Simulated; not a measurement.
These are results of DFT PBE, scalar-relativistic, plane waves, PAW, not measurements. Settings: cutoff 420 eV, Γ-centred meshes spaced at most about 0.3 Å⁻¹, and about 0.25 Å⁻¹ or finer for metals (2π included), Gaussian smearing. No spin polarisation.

Each guess is relaxed in cell and atoms at zero pressure, on a coarse mesh first where it starts far from rest and then on a converged one. The steps can't lower the symmetry of the start, but it can rise. Energies are static (0 K, no zero-point motion).

This guess for SiNi (collinear spin from parallel moments) isn't its lowest structure:

Space group Fm-3m (No. 225). a = 4.340 Å, b = 4.340 Å, c = 4.340 Å, α = 90.00°, β = 90.00°, γ = 90.00°
| atom | site | symmetry | x | y | z |
| --- | --- | --- | --- | --- | --- |
| Si | 4a | m-3m | 0.0000 | 0.0000 | 0.0000 |
| Ni | 4b | m-3m | 0.5000 | 0.0000 | 0.0000 |

Question: Where does the relaxation end?

Answer: Fm-3m at 10.2 Å³/atom → Fm-3m (rock salt type) at 13.3 Å³/atom. Conventional cell: a = 4.740 Å. Si is surrounded by 6 Ni at 2.37 Å; Ni has 6 Si at 2.37 Å.

Space group Fm-3m (No. 225). a = 4.740 Å, b = 4.740 Å, c = 4.740 Å, α = 90.00°, β = 90.00°, γ = 90.00°
| atom | site | symmetry | x | y | z |
| --- | --- | --- | --- | --- | --- |
| Si | 4a | m-3m | 0.0000 | 0.0000 | 0.0000 |
| Ni | 4b | m-3m | 0.5000 | 0.0000 | 0.0000 |

Question: How far does this end lie above the lowest form of SiNi relaxed in the same way, and what is that form?

Answer: It lies 0.52 eV/atom above the lowest of the 10 forms computed, a structure that the Crystallography Open Database (COD) lists, of the MnP type. Space group Pnma (No. 62), orthorhombic, a = 5.154 Å, b = 3.375 Å, c = 5.620 Å. Si is surrounded by 6 Ni at 2.29–2.41 Å and 2 Si at 2.67 Å; Ni has 6 Si at 2.29–2.41 Å and 4 Ni at 2.67–2.71 Å. That form has 12.2 Å³/atom and no gap on its mesh, nor has the guess's end. Counting Si atoms around Ni (those within 1.25 times the shortest such distance or 1.15 times the sum of covalent radii, 1.27 where that leaves under three), the guess's end and the lowest form both have Ni 6.

A magnetic state wasn't ruled out in cells without spin, among them Pnma. Some structure types and database cells were kept out of the candidates from the start, so a known form may be missing.

The rock salt guess keeps its structure type and mainly expands, which relieves the compressed Ni–Si contacts of the start. Its end is still 0.52 eV/atom above the MnP-type form, the structure NiSi is known to adopt under ambient conditions. The number of Ni–Si neighbours can't explain this gap, since Ni has 6 Si in both forms at similar distances. Rock salt pays off when charge transfer is large and like atoms are best kept apart. Ni and Si differ little in electronegativity, so the electrostatic gain is small, and bonding rests on Ni d–Si p hybridisation and metallic delocalisation. The distorted MnP-type arrangement probably serves these better, adding Ni–Ni and weak Si–Si contacts at 2.67 Å and above while packing the atoms more densely. Because rock salt is both higher in energy and larger in volume, moderate compression should not favour it over the MnP type. Whether it is even a local minimum remains open, as a symmetry-breaking distortion could lower its energy.
